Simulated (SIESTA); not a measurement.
## ReSe2 under changes of volume

One of the cells (20.683 Å³/atom); the others are scaled copies at fixed shape and fractional positions:

```
CELL_PARAMETERS angstrom
6.60650 0.00000 0.00000
-3.25054 5.88107 0.00000
-1.73319 -1.20207 6.38798
ATOMIC_POSITIONS crystal
Re 0.25260 0.69730 0.50570
Re 0.74740 0.30270 0.49430
Re 0.69620 0.69800 0.50630
Re 0.30380 0.30200 0.49370
Se 0.01070 0.87790 0.29110
Se 0.98930 0.12210 0.70890
Se 0.01700 0.63800 0.77800
Se 0.98300 0.36200 0.22200
Se 0.51250 0.64000 0.77720
Se 0.48750 0.36000 0.22280
Se 0.51070 0.87790 0.29110
Se 0.48930 0.12210 0.70890
```

* Program: SIESTA 5.4.2
* Functional: BLYP
* Potentials or basis: PseudoDojo 0.4 standard (PBE files)
* Basis: DZP (energy shift 0.003 Ry; two zetas on semicore shells)
* Grid cutoff: 800 Ry
* Energy shift: 0.003 Ry
* k mesh: 4 × 4 × 3
* Occupations: fermi-dirac, width 0.05 eV
* Spin: no spin polarisation

| volume (Å³/atom) | energy over the lowest point (meV/atom) | pressure (GPa) | gap on the mesh (eV) | largest force (eV/Å) |
| --- | --- | --- | --- | --- |
| 19.442 | 308.18 | 32.8 | 0.79 | 7.019 |
| 19.856 | 229.98 | 27.9 | 0.78 | 6.272 |
| 20.269 | 163.91 | 23.4 | 0.76 | 5.590 |
| 20.683 | 108.83 | 19.3 | 0.75 | 4.955 |
| 21.096 | 63.79 | 15.6 | 0.73 | 4.371 |
| 21.510 | ? | ? | ? | ? |
| 21.924 | 0.00 | 9.3 | 0.70 | 3.341 |

**Question.** What does the run at 21.510 Å³/atom give?

**Answer.** Energy over the lowest point 27.76 meV/atom; pressure 12.3 GPa; gap on the mesh 0.72 eV; largest force 3.837 eV/Å.

Worked out: A Birch-Murnaghan fit of order 3 (a polynomial in V^(-2/3)) to the other rows has no minimum within the range. It gives 27.74 meV/atom at 21.510 Å³/atom, against the run's 27.76, and -dE/dV = 12.3 GPa, against 12.3. A straight line through the other rows of the gap, of slope -0.763 eV per unit of ln V, gives 0.72 eV, against the run's 0.72.

Energies are extrapolated to zero smearing.

Caveats: short orbitals over semicore shells can move pressures by several GPa; the potentials were made for another functional, which shifts forces and pressure; spin-orbit coupling is left out, which moves the levels of the heavy elements; an odd mesh through Γ misses points on the zone boundary, where band edges often lie; the basis of atomic orbitals isn't converged, which shifts pressures, moduli and gaps.

Timing: 7 timed runs behind this (BLYP single point; inputs of 12 atoms) took 2.4 to 3.1 min of wall time each (median 2.6 min), on one thread of Intel Xeon 6975P-C (Granite Rapids). Launch command of the longest: `siesta ReSe2.fdf > ReSe2.out 2>&1`. The hosts were shared, so the times are rough.
